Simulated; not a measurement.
## A series in volume per atom on HfRu

Results calculated with an electronic-structure code, not measured. Periodic Kohn-Sham DFT of a crystal at fixed atoms; pressure and stress are positive in compression; the energy is the free energy less that of spherical unpolarised free atoms; site moments are those in the method's own spheres, positive along +z.

Cell of the first row (space group Pm-3m, No. 221):
```
HfRu
1.0
      3.1597     0.0000     0.0000
      0.0000     3.1597     0.0000
      0.0000     0.0000     3.1597
Hf Ru
1 1
Direct
  0.00000 0.00000 0.00000
  0.50000 0.50000 0.50000
```

Settings of every row: method frozen-core PAW; functional PBE; relativity scalar; k mesh 11x11x11; filling fermi-dirac; smearing width 0.08 eV; wave cutoff 420 eV; paw set soft_2.

Atom start moment: 0 on all atoms.

Limits: no spin-orbit coupling on heavy atoms.

| row | volume per atom (Å³) | pressure (GPa) |
| --- | --- | --- |
| 1 | 15.773 | 19.198 |
| 2 | 16.268 | 11.328 |
| 3 | 16.771 | 4.427 |
| 4 | 17.274 | ? |
| 5 | 17.777 | -6.639 |

Question: what pressure should row 4 give?

Worked fit of pressure. Take u = (V_r/V)^(2/3) − 1 with V_r = 16.52 Å³ an atom, which is twice the finite (Eulerian) strain; such expansions in the strain, on which the Birch-Murnaghan equation of state is built, carry the rest volume and the bulk modulus. The shown rows have u = 0.03133, 0.0103, -0.01, -0.04771. Least squares give pressure = 7.7434 + 340.14 × u + 811.15 × u² GPa; a straight line predicts inner rows, each left out in turn, worse (root mean square 0.79 against 0.01 GPa). The rows lie off it by 0.002, -0.005, 0.004, -0.001 (root mean square 0.0034 GPa). The pressure vanishes at u = -0.0242, or V = 17.14 Å³ an atom, and there the bulk modulus at fixed shape and fractions is B = −V dP/dV = (2/3)(1 + u) dP/du = 196 GPa. The withheld row has u = -0.02932, so the fit gives 7.7434 + 340.14 × (-0.02932) + 811.15 × (-0.02932)² = -1.532 GPa.

The calculation gave -1.519 GPa. The fit lies 0.013 GPa (0.05 % of the column's range) below it; its largest miss of a shown row is 0.005 GPa.

Time and hardware: 5 timed runs behind this (inputs of 2 atoms) needed 5.2 to 16 s of wall time each (median 5.3 s), on one thread (processor not recorded). The program was a development build.
